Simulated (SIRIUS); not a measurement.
Set up this calculation in SIRIUS 7.12.0, as the native input.

* Task: single point
* Functional: PBEsol
* Potentials or basis: PseudoDojo 0.4.1 PBEsol standard (scalar relativistic)
* Cutoff: 1152 eV
* Density cutoff: 4606 eV
* k mesh: 7 × 7 × 7
* Occupations: fermi-dirac, width 0.05 eV
* Spin: no spin polarisation
* Libxc names: ["XC_GGA_X_PBE_SOL", "XC_GGA_C_PBE_SOL"]
* Energy tol: 1e-08 Ha
* Density tol: 1e-06
* Mixer: anderson
* Mixing beta: 0.7
* Max scf: 100
* Radial cutoff for the potentials' integrals: 6.5 bohr

The system is Mg2Ge.

```xyz
3
Lattice="0.0000 3.1890 3.1890 3.1890 0.0000 3.1890 3.1890 3.1890 0.0000" Properties=species:S:1:pos:R:3 pbc="T T T"
Ge    0.0000    0.0000    0.0000
Mg    4.7835    4.7835    4.7835
Mg    1.5945    1.5945    1.5945
```

These files were run (other wordings do the same):

sirius.json

```json
{
  "control": {
    "processing_unit": "cpu",
    "verbosity": 2,
    "num_bands_to_print": 26,
    "print_forces": true,
    "print_stress": true
  },
  "parameters": {
    "electronic_structure_method": "pseudopotential",
    "xc_functionals": ["XC_GGA_X_PBE_SOL", "XC_GGA_C_PBE_SOL"],
    "gk_cutoff": 9.2,
    "pw_cutoff": 18.4,
    "ngridk": [7, 7, 7],
    "shiftk": [0, 0, 0],
    "smearing": "fermi_dirac",
    "smearing_width": 0.0018374661,
    "num_bands": 26,
    "num_mag_dims": 0,
    "num_dft_iter": 100,
    "energy_tol": 1e-08,
    "density_tol": 1e-06
  },
  "iterative_solver": {
    "type": "davidson",
    "min_tolerance": 1e-10
  },
  "mixer": {
    "type": "anderson",
    "beta": 0.7,
    "max_history": 8
  },
  "settings": {
    "tol_ne": 1e-10,
    "pseudo_grid_cutoff": 6.5
  },
  "unit_cell": {
    "lattice_vectors": [
      [0.0, 6.026336611432, 6.026336611432],
      [6.026336611432, 0.0, 6.026336611432],
      [6.026336611432, 6.026336611432, 0.0]
    ],
    "atom_coordinate_units": "lattice",
    "atom_types": ["Ge", "Mg"],
    "atom_files": {
      "Mg": "Mg.json",
      "Ge": "Ge.json"
    },
    "atoms": {
      "Ge": [
        [0.0, 0.0, 0.0]
      ],
      "Mg": [
        [0.75, 0.75, 0.75],
        [0.25, 0.25, 0.25]
      ]
    }
  }
}
```

Potentials or basis: PseudoDojo 0.4.1 PBEsol standard (scalar relativistic).

Command:

```sh
$ upf_to_json Mg.upf
$ upf_to_json Ge.upf
$ OMP_NUM_THREADS=1 sirius.scf --input=sirius.json --output=out.json --task=0
```

Results of the run:

| Item | Value |
| --- | --- |
| Pressure | -0.3 GPa |
| Band gap on the k mesh | 0.22 eV |

Caveat: an odd mesh through Γ misses points on the zone boundary, where band edges often lie.

Wall time 27 s on 1 thread of AMD EPYC 9R45 96-Core Processor (Zen 5), on a shared host, peak memory 0.36 GiB.
